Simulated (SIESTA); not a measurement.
HgS:

```xyz
6
Lattice="4.1450 0.0000 0.0000 -2.0725 3.5897 0.0000 0.0000 0.0000 9.4960" Properties=species:S:1:pos:R:3 pbc="T T T"
Hg    0.5807    1.0058    0.0000
Hg   -1.4918    2.5838    3.1653
Hg    2.9836    0.0000    6.3307
S     1.0593    1.8347    4.7480
S    -1.0132    1.7550    7.9133
S     2.0265    0.0000    1.5827
```

Measurements of this composition are mostly on another form, of space group No. 152.

Base run:

- Program: SIESTA 5.4.2
- Functional: LDA
- Potentials or basis: PseudoDojo 0.4 standard (LDA files)
- Basis: DZP (energy shift 0.003 Ry; two zetas on semicore shells)
- Grid cutoff: 800 Ry
- Energy shift: 0.003 Ry
- k mesh: 8 × 8 × 3
- Occupations: fermi-dirac, width 0.05 eV
- Spin: no spin polarisation

Its results: band gap on the k mesh 1.33 eV, indirect (least direct gap 1.34 eV); pressure -1.8 GPa; largest force 0.662 eV/Å.

Q: The run is repeated on the same cell with these changes: functional from LDA to PBEsol; potentials or basis from PseudoDojo 0.4 standard (LDA files) to PseudoDojo 0.4 standard (PBEsol files). What comes out?

A: Band gap on the k mesh 1.38 eV, indirect (least direct gap 1.40 eV); pressure 0.4 GPa; largest force 0.783 eV/Å.

Caveats: short orbitals over semicore shells can move pressures by several GPa; the valence orbitals were made in a potential fitted to the semicore shell under them, which widens gaps by tenths of an eV or more; spin-orbit coupling is left out, which moves the levels of the heavy elements; the basis of atomic orbitals isn't converged, which shifts pressures, moduli and gaps.

Wall time of the runs with 6 atoms in the input: LDA band structure, 2 min; PBEsol band structure, 2.2 min. They ran on one thread of Intel Xeon at 2.5 GHz (Skylake/Cascade Lake). Launch command: `siesta HgS.fdf > HgS.out 2>&1`. The times give a sense of scale, and aren't a controlled comparison. The hosts were shared with other jobs, which can slow a run.
